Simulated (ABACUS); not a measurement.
# AlP (F-43m) in ABACUS: reference runs

How does AlP come out in PBE? The cell is run as given and disturbed.

All numbers are computed with ABACUS 3.10.1; they aren't measurements. Logs are shortened: lines on timing, memory, paths and dates and some standing lists are left out, and cuts for length are marked.

**The experiment to reproduce.**

A printed reference work, data compilation reports, for a bulk crystal of AlP at 4.2 K: band gap 2.505 eV (indirect).

How close the calculation comes is told below.

## (1) The crystal as given

Symmetry: F-43m, No. 216, cubic system. The conventional cell has a = 5.451 Å, b = 5.451 Å, c = 5.451 Å, α = 90.00°, β = 90.00°, γ = 90.00°. P (site symmetry -43m) is surrounded by 4 Al at 2.36 Å. Al (site symmetry -43m) is surrounded by 4 P at 2.36 Å.

## (2) Single point, PBE

The input, INPUT:

```
INPUT_PARAMETERS
suffix              AlP
calculation         scf
basis_type          pw
pseudo_dir          ./
symmetry            1
dft_functional      pbe
ecutwfc             44
pseudo_rcut         10
nspin               1
nbands              8
ks_solver           dav
smearing_method     fd
smearing_sigma      0.00367493
scf_thr             1e-08
scf_nmax            100
mixing_type         broyden
mixing_beta         0.7
cal_force           1
cal_stress          1
kpar                4
```

The input, STRU:

```
ATOMIC_SPECIES
P 30.9738 P.upf
Al 26.9815 Al.upf

LATTICE_CONSTANT
1.8897261246

LATTICE_VECTORS
0.0000000000 2.7255000000 2.7255000000
2.7255000000 0.0000000000 2.7255000000
2.7255000000 2.7255000000 0.0000000000

ATOMIC_POSITIONS
Direct

P
0.0
1
0.7500000000 0.7500000000 0.7500000000 1 1 1

Al
0.0
1
0.0000000000 0.0000000000 0.0000000000 1 1 1
```

The input, KPT:

```
K_POINTS
0
Gamma
8 8 8 0 0 0
```

Potentials or basis: PseudoDojo NC SR 0.4.1 PBE standard, plane waves.

Started as:

```console
$ OMP_NUM_THREADS=1 mpirun -np 4 abacus > log
```

running log:

```text
ABACUS v3.10.1

               Atomic-orbital Based Ab-initio Computation at UStc

 ------------------------------------------------------------------------------------

 READING GENERAL INFORMATION
                           global_out_dir = OUT.AlP/
                           global_in_card = INPUT
                               pseudo_dir = ./
                              orbital_dir =
                                    DSIZE = 4
                                    GSIZE = 1

 READING UNITCELL INFORMATION
                                    ntype = 2
                  lattice constant (Bohr) = 1.88973
              lattice constant (Angstrom) = 1

 READING ATOM TYPE 1
                               atom label = P
                      L=0, number of zeta = 1
                      L=1, number of zeta = 1
                      L=2, number of zeta = 1
             number of atom for this type = 1

 READING ATOM TYPE 2
                               atom label = Al
                      L=0, number of zeta = 1
                      L=1, number of zeta = 1
                      L=2, number of zeta = 1
             number of atom for this type = 1

                        TOTAL ATOM NUMBER = 2
DIRECT COORDINATES
    atom                   x                   y                   z     mag                  vx                  vy                  vz
taud_P1            0.7500000000        0.7500000000        0.7500000000  0.0000        0.0000000000        0.0000000000        0.0000000000
taud_Al1            0.0000000000        0.0000000000        0.0000000000  0.0000        0.0000000000        0.0000000000        0.0000000000

                          Volume (Bohr^3) = 273.253
                             Volume (A^3) = 40.4919

 Lattice vectors: (Cartesian coordinate: in unit of a_0)
                   +0             +2.7255             +2.7255
              +2.7255                  +0             +2.7255
              +2.7255             +2.7255                  +0
 Reciprocal vectors: (Cartesian coordinate: in unit of 2 pi/a_0)
            -0.183453           +0.183453           +0.183453
            +0.183453           -0.183453           +0.183453
            +0.183453           +0.183453           -0.183453
 The esolver type has been set to : ksdft_pw

                PAO radial cut off (Bohr) = 10

 Read in pseudopotential file is P.upf
                     pseudopotential type = NC
          exchange-correlation functional = PBE
                 nonlocal core correction = 1
                        valence electrons = 5
                                     lmax = 2
                           number of zeta = 2
                     number of projectors = 6
                           L of projector = 0
[... 5 lines left out ...]
                PAO radial cut off (Bohr) = 10

 Read in pseudopotential file is Al.upf
                     pseudopotential type = NC
          exchange-correlation functional = PBE
                 nonlocal core correction = 1
                        valence electrons = 3
                                     lmax = 2
                           number of zeta = 2
                     number of projectors = 6
                           L of projector = 0
                           L of projector = 0
                           L of projector = 1
                           L of projector = 1
                           L of projector = 2
                           L of projector = 2
     initial pseudo atomic orbital number = 8

 SETUP THE ELECTRONS NUMBER
             electron number of element P = 5
       total electron number of element P = 5
            electron number of element Al = 3
      total electron number of element Al = 3
            AUTOSET number of electrons:  = 8
                           occupied bands = 4
                                   NBANDS = 8
                                   NLOCAL = 18

 SETUP THE PLANE WAVE BASIS
 energy cutoff for charge/potential (unit:Ry) = 176
            fft grid for charge/potential = [ 32, 32, 32 ]
                        fft grid division = [ 1, 1, 1 ]
        big fft grid for charge/potential = [ 32, 32, 32 ]
                                     nbxx = 32768
                                     nrxx = 32768

 SETUP PLANE WAVES FOR CHARGE/POTENTIAL
                    number of plane waves = 10849
                         number of sticks = 649

 PARALLEL PW FOR CHARGE/POTENTIAL
     PROC   COLUMNS(POT)             PW
        1            649          10849
 --------------- sum -------------------
        1            649          10849
                            number of |g| = 160
                                  max |g| = 15.8851
                                  min |g| = 0

[... 44 lines left out ...]
                                       C4 = 0
                                       C6 = 0
                                       S1 = 6
                                       S3 = 0
                                       S4 = 6
                                       S6 = 0
               POINT GROUP IN SPACE GROUP = T_d

 SETUP K-POINTS
                                    nspin = 1
                   Input type of k points = Monkhorst-Pack(Gamma)
                                   nkstot = 512
                       right hand lattice = 1
(for reciprocal lattice: )
                             BRAVAIS TYPE = 2
                     BRAVAIS LATTICE NAME = 02. Cubic I (body-centered)
                                    ibrav = 2
                       right hand lattice = 1
(for k-lattice: )
                             BRAVAIS TYPE = 2
                     BRAVAIS LATTICE NAME = 02. Cubic I (body-centered)
                                    ibrav = 2
                       right hand lattice = 1
                        ROTATION MATRICES = 48
                               nkstot_ibz = 29
K-POINTS REDUCTION ACCORDING TO SYMMETRY
     IBZ    DIRECT_X    DIRECT_Y    DIRECT_Z  WEIGHT  ibz2bz
       1  0.00000000  0.00000000  0.00000000  0.0020       0
       2  0.12500000  0.12500000  0.12500000  0.0156       1
       3  0.25000000  0.25000000  0.25000000  0.0156       2
       4  0.37500000  0.37500000  0.37500000  0.0156       3
       5  0.50000000  0.50000000  0.50000000  0.0078       4
       6  0.12500000  0.12500000  0.00000000  0.0117       9
[... 21 lines left out ...]
      28 -0.12500000  0.50000000  0.37500000  0.0234     101
      29  0.50000000  0.25000000 -0.25000000  0.0117     166

                               nkstot now = 29
[... K-POINTS DIRECT COORDINATES: 29 rows ...]

           k-point number in this process = 8
       minimum distributed K point number = 7
[... stars of the k points ...]

[... K-POINTS CARTESIAN COORDINATES: 8 rows ...]

[... K-POINTS DIRECT COORDINATES: 8 rows ...]

 SETUP PLANE WAVES FOR WAVE FUNCTIONS
     energy cutoff for wavefunc (unit:Ry) = 44
              fft grid for wave functions = [ 32, 32, 32 ]
                    number of plane waves = 1687
                         number of sticks = 187

 PARALLEL PW FOR WAVE FUNCTIONS
     PROC   COLUMNS(POT)             PW
        1            187           1687
 --------------- sum -------------------
        1            187           1687

 SETUP NONLOCAL PSEUDOPOTENTIALS IN PLANE WAVE BASIS
 P non-local projectors:
 projector 1 L=0
 projector 2 L=0
 projector 3 L=1
 projector 4 L=1
 projector 5 L=2
 projector 6 L=2
 Al non-local projectors:
 projector 1 L=0
 projector 2 L=0
 projector 3 L=1
 projector 4 L=1
 projector 5 L=2
 projector 6 L=2
      TOTAL NUMBER OF NONLOCAL PROJECTORS = 36

 Init Non-Local PseudoPotential table :
 Init Non-Local-Pseudopotential done.

                                     npwx = 1363

 Make real space PAO into reciprocal space.
       max mesh points in Pseudopotential = 1001
     dq(describe PAO in reciprocal space) = 0.01
                                    max q = 800

 number of pseudo atomic orbitals for P is 2
WARNING: norm of atomic wavefunction # 2 of atomic type P is 0.999977, renormalized

 number of pseudo atomic orbitals for Al is 2
WARNING: norm of atomic wavefunction # 1 of atomic type Al is 0.99999, renormalized
WARNING: norm of atomic wavefunction # 2 of atomic type Al is 0.998797, renormalized

 -------------------------------------------
 SELF-CONSISTENT
 -------------------------------------------
                                 init_chg = atomic

 PW ALGORITHM --------------- ION=   1  ELEC=   1--------------------------------

 Density error is 0.0948606863359
                          Error Threshold = 0.01
----------------------------------------------------------
     Energy           Rydberg                 eV
----------------------------------------------------------
 E_KohnSham     -18.5603359417       -252.5263256014
 E_Harris       -18.1054102407       -246.3367439015
 E_Fermi        0.3954554658         5.3804476403
----------------------------------------------------------
[... 63 lines left out ...]
 Density error is 8.60291415569e-09
                          Error Threshold = 1.35790378011e-09
----------------------------------------------------------
     Energy           Rydberg                 eV
----------------------------------------------------------
 E_KohnSham     -18.5768004150       -252.7503362524
 E_KS(sigma->0) -18.5768004148       -252.7503362505
 E_Harris       -18.5766676920       -252.7485304641
 E_band         0.3656233125         4.9745603717
 E_one_elec     3.3608662853         45.7269316958
 E_Hartree      1.8378839079         25.0056934101
 E_xc           -6.3068400553        -85.8089611263
 E_Ewald        -17.4687105526       -237.6740002281
 E_entropy(-TS) -0.0000000003        -0.0000000039
 E_descf        0.0000000000         0.0000000000
 E_exx          0.0000000000         0.0000000000
 E_Fermi        0.4316111891         5.8723714923
----------------------------------------------------------

 charge density convergence is achieved
 final etot is -252.75033625 eV
 EFERMI = 5.8723714923 eV

 STATE ENERGY(eV) AND OCCUPATIONS    NSPIN == 1
 1/8 kpoint (Cartesian) = 0.0000 0.0000 0.0000 (1363 pws)
       1       -6.45809     0.00390625
       2        5.07901     0.00390625
       3        5.07901     0.00390625
       4        5.07901     0.00390625
       5        8.40532    3.89811e-25
       6        9.64440    6.73521e-36
       7        9.64440    6.73521e-36
       8        9.64440    6.73521e-36
[... 41 lines left out ...]
 6/8 kpoint (Cartesian) = 0.0000 0.0000 0.045863 (1355 pws)
       1       -6.22678      0.0234375
       2        3.96748      0.0234375
       3        4.60420      0.0234375
       4        4.60420      0.0234375
       5        9.03170    8.47830e-30
       6        9.49889    7.41915e-34
       7        10.4340    5.60049e-42
       8        10.4340    5.60049e-42

[... levels at 2 further k points ...]

------------------------------------------------------------------------------------------
 TOTAL-FORCE (eV/Angstrom)
------------------------------------------------------------------------------------------
                        P1         0.0000000000         0.0000000000         0.0000000000
                       Al1         0.0000000000         0.0000000000         0.0000000000
------------------------------------------------------------------------------------------

----------------------------------------------------------------
 TOTAL-STRESS (KBAR)
----------------------------------------------------------------
        26.7277598831        -0.0000000000         0.0000000000
        -0.0000000000        26.7277598831         0.0000000000
        -0.0000000000         0.0000000000        26.7277598831
----------------------------------------------------------------
 TOTAL-PRESSURE: 26.727760 KBAR

 --------------------------------------------
 !FINAL_ETOT_IS -252.7503362524068393 eV
 --------------------------------------------
```

Wall time 3.3 s (4 MPI ranks of Intel Xeon Platinum 8488C (Sapphire Rapids), shared host); peak memory 0.24 GiB.

Results:

- Free energy: -252.7503 eV
- Pressure: 2.7 GPa
- Band gap on the k mesh: 1.57 eV, indirect (least direct gap 3.33 eV)

Levels at points of the mesh, in eV from the valence-band top:
| k point | band 1 | band 2 | band 3 | band 4 | band 5 | band 6 |
| --- | --- | --- | --- | --- | --- | --- |
| (0.00, 0.00, 0.00) | -11.54 | 0.00 | 0.00 | 0.00 | 3.33 | 4.57 |
| (0.50, 0.50, 0.50) | -9.85 | -5.55 | -0.77 | -0.77 | 2.83 | 4.82 |
| (0.50, 0.50, 0.00) | -9.18 | -5.32 | -2.11 | -2.11 | 1.57 | 2.47 |

## (3) Single point, PBE (atoms moved at random, drawn with an rms of 0.05 Å)

INPUT: that of step 2 with these lines changed.

```diff
@@ -20,2 +20,4 @@
 cal_stress          1
-kpar                4
+out_chg             1
+out_pot             2
+out_elf             1
```

STRU: that of step 2 with these lines changed.

```diff
@@ -18,3 +18,3 @@
 1
-0.7500000000 0.7500000000 0.7500000000 1 1 1
+0.7675500000 0.7486220000 0.7309210000 1 1 1
 
@@ -23,2 +23,2 @@
 1
-0.0000000000 0.0000000000 0.0000000000 1 1 1
+0.0038790000 -0.0087620000 -0.0015100000 1 1 1
```

KPT is that of step 2.

Potentials or basis: PseudoDojo NC SR 0.4.1 PBE standard, plane waves.

Started as:

```console
$ OMP_NUM_THREADS=1 mpirun -np 4 abacus > log
```

It took 24 s on 4 MPI ranks of Intel Xeon Platinum 8488C (Sapphire Rapids), shared host; peak memory 0.28 GiB.

Results (log left out):

| Property | Result |
| --- | --- |
| Free energy | -252.7279 eV |
| Pressure | 2.8 GPa |
| Largest force | 0.704 eV/Å |
| Band gap on the k mesh | 1.39 eV, indirect (least direct gap 3.16 eV) |

Forces on the atoms (eV/Å):
```
P    0.312  0.163 -0.609
Al  -0.312 -0.163  0.609
```

Stress tensor (GPa, compression positive):
```
 2.86  2.08 -0.52
 2.08  2.90 -1.05
-0.52 -1.05  2.72
```

Levels at points of the mesh, in eV from the valence-band top:
| k point | band 1 | band 2 | band 3 | band 4 | band 5 | band 6 |
| --- | --- | --- | --- | --- | --- | --- |
| (0.00, 0.00, 0.00) | -11.70 | -0.35 | -0.14 | 0.00 | 3.16 | 4.35 |
| (0.50, 0.00, 0.00) | -10.04 | -5.60 | -1.08 | -0.86 | 2.63 | 4.48 |
| (0.00, 0.50, 0.00) | -10.03 | -5.65 | -1.08 | -0.81 | 2.65 | 4.47 |
| (0.50, 0.50, 0.00) | -9.35 | -5.48 | -2.36 | -2.19 | 1.39 | 2.32 |
| (0.00, 0.00, 0.50) | -9.97 | -5.85 | -0.95 | -0.81 | 2.71 | 4.64 |
| (0.50, 0.00, 0.50) | -9.35 | -5.49 | -2.28 | -2.26 | 1.40 | 2.30 |
| (0.00, 0.50, 0.50) | -9.35 | -5.49 | -2.31 | -2.23 | 1.40 | 2.31 |
| (0.50, 0.50, 0.50) | -10.00 | -5.74 | -1.05 | -0.78 | 2.67 | 4.50 |

A k mesh can miss the band edges.

## (4) Against experiment

Step 2. Against the measured gap of AlP, 2.505 eV (indirect; 4.2 K; a printed reference work, data compilation), the calculated 1.57 eV is off by -0.94 eV. The value is that of PBE on a finite k mesh, which can miss the band edges, without temperature or zero-point motion. Semilocal functionals fall short of measured gaps as a rule.
